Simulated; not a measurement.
**GeP under changes of volume**

One of the cells (23.460 Å³/atom); the others are scaled copies at fixed shape and fractional positions:

```xyz
2
Lattice="0.0000 2.8627 2.8627 2.8627 0.0000 2.8627 2.8627 2.8627 0.0000" Properties=species:S:1:pos:R:3 pbc="T T T"
Ge    0.0000    0.0000    0.0000
P     1.4313    1.4313    1.4313
```

The cell comes from a database or a generator and needn't be the stable form of this composition.

| Item | Value |
| --- | --- |
| Program | unnamed code |
| Functional | PBE |
| Potentials or basis | built-in PAW |
| Cutoff | 420 eV (not typed: the program's choice for these potentials) |
| k mesh | 8 × 8 × 8 |
| Occupations | fermi-dirac, width 0.05 eV |
| Spin | no spin polarisation |

```tsv
volume (Å³/atom)	energy over the lowest point (meV/atom)	pressure (GPa)
22.052	?	?
22.521	4.45	1.9
22.990	0.62	0.8
23.460	0.00	-0.3
23.929	2.43	-1.3
24.398	7.70	-2.2
24.867	15.49	-2.9
```

**Question.** What does the run at 22.052 Å³/atom give?

**Answer.** Energy over the lowest point 11.67 meV/atom; pressure 3.1 GPa.

Worked out: A Birch-Murnaghan fit of order 3 (a polynomial in V^(-2/3)) to the other rows has its minimum at 23.31 Å³/atom with B0 = V·E''(V) = 53 GPa and B' = 2.8. It gives 11.83 meV/atom at 22.052 Å³/atom, against the run's 11.67, and -dE/dV = 3.2 GPa, against 3.1.

Energies are extrapolated to zero smearing.

Timing: 7 timed runs behind this (PBE single point; inputs of 2 atoms) took 1.1 to 1.5 s of wall time each (median 1.1 s), on 2 threads of Intel Xeon Platinum 8259CL (Skylake/Cascade Lake). Launch command: `dft run input.yaml --threads 2 --pin off --max-ram 5120MiB --backend cpu --events-out ev --progress --plain --runs-dir out`. The hosts were shared, so the times are rough. The program was a development build.
